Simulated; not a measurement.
# NaYSe$_{2}$: ab initio molecular dynamics

Computed with DFT PBE, scalar-relativistic, plane waves, PAW. Cutoff 420 eV, shifted (0.5, 0.5, 0.5 steps) 2×2×2 k-points, Fermi–Dirac smearing of 0.22 eV. The mesh is coarse. No spin polarisation.

16 atoms, starting at 1.10 times the perfect crystal's volume (space group R-3m, the cell as given, not relaxed at this level); Langevin thermostat at 2600 K (friction 0.005 fs⁻¹), fixed cell; 20 steps of 3 fs. The run is short and not equilibrated.

First frame:

```yaml
crystal:
  lattice:
    - [4.25683, 7.37304, 0.00000]
    - [-4.25683, 7.37304, 0.00000]
    - [0.00000, 4.91536, 7.14561]
  atoms:
    - { symbol: Na, position: [0.00000, 0.00000, 0.00000] }
    - { symbol: Na, position: [0.00000, 0.50000, 0.00000] }
    - { symbol: Na, position: [0.50000, 0.00000, 0.00000] }
    - { symbol: Na, position: [0.50000, 0.50000, 0.00000] }
    - { symbol: Y, position: [0.50000, 0.50000, 0.50000] }
    - { symbol: Y, position: [0.50000, 0.00000, 0.50000] }
    - { symbol: Y, position: [0.00000, 0.50000, 0.50000] }
    - { symbol: Y, position: [0.00000, 0.00000, 0.50000] }
    - { symbol: Se, position: [0.24404, 0.24404, 0.26788] }
    - { symbol: Se, position: [0.24404, 0.74404, 0.26788] }
    - { symbol: Se, position: [0.74404, 0.24404, 0.26788] }
    - { symbol: Se, position: [0.74404, 0.74404, 0.26788] }
    - { symbol: Se, position: [0.75596, 0.75596, 0.73212] }
    - { symbol: Se, position: [0.75596, 0.25596, 0.73212] }
    - { symbol: Se, position: [0.25596, 0.75596, 0.73212] }
    - { symbol: Se, position: [0.25596, 0.25596, 0.73212] }
```

```
Mean temperature over the second half                                                                                                                                                                          : 1014 K
Mean pressure over the second half (kinetic part included)                                                                                                                                                     : 0.5 GPa
Mean potential energy above the perfect crystal (as given, at volume ratio 1; besides heat the difference comes from the volume, 10 % larger; its own run had another smearing, without effect beside its gap) : 207 meV/atom
Mean-square drift of Na from first to last step (mean shift of all atoms removed)                                                                                                                              : 0.23 Å²
Mean-square drift of Se from first to last step (mean shift of all atoms removed)                                                                                                                              : 0.12 Å²
Mean-square drift of Y from first to last step (mean shift of all atoms removed)                                                                                                                               : 0.17 Å²
```

Pair distribution functions g(r), second half of the run, up to half the cell's height:

```csv
r (Å),Na-Se,Se-Y
2.35,0.0,0.0
2.45,1.0,1.2
2.55,0.6,1.2
2.65,0.1,4.9
2.75,0.8,6.0
2.85,2.8,3.4
2.95,3.7,1.3
3.05,4.2,3.5
3.15,4.2,4.9
3.25,3.7,2.5
3.35,1.2,1.2
```

Along the run (potential energy from its first value; pressure with the kinetic part):

```csv
t (fs),T (K),ΔE_pot (meV/atom),P (GPa)
0.0,2438,0.0,-2.4
3.0,2372,1.4,-2.4
6.0,2314,5.1,-2.3
9.0,2239,10.9,-2.3
12.0,2015,18.2,-2.2
15.0,1791,26.9,-2.1
18.0,1606,36.8,-2.0
21.0,1632,48.1,-1.7
24.0,1566,61.1,-1.5
27.0,1582,75.8,-1.1
30.0,1574,92.7,-0.8
33.0,1366,111.5,-0.5
36.0,1201,131.0,-0.3
39.0,1004,150.7,0.0
42.0,986,170.6,0.3
45.0,995,190.1,0.6
48.0,901,207.5,0.9
51.0,891,222.6,1.1
54.0,687,234.7,1.1
57.0,739,242.2,1.2
60.0,808,245.0,1.3
```

Wall-clock times with 16 atoms in the input: PBE single point, 7 s; PBE dynamics run, 2.9 min. They ran on 4 threads (processor not recorded). Launch command: `dft run input.yaml --threads 4 --pin off --max-ram 5120MiB --backend cpu --events-out ev --progress --plain --runs-dir out`. The times give a sense of scale, and aren't a controlled comparison. The program was a development build.
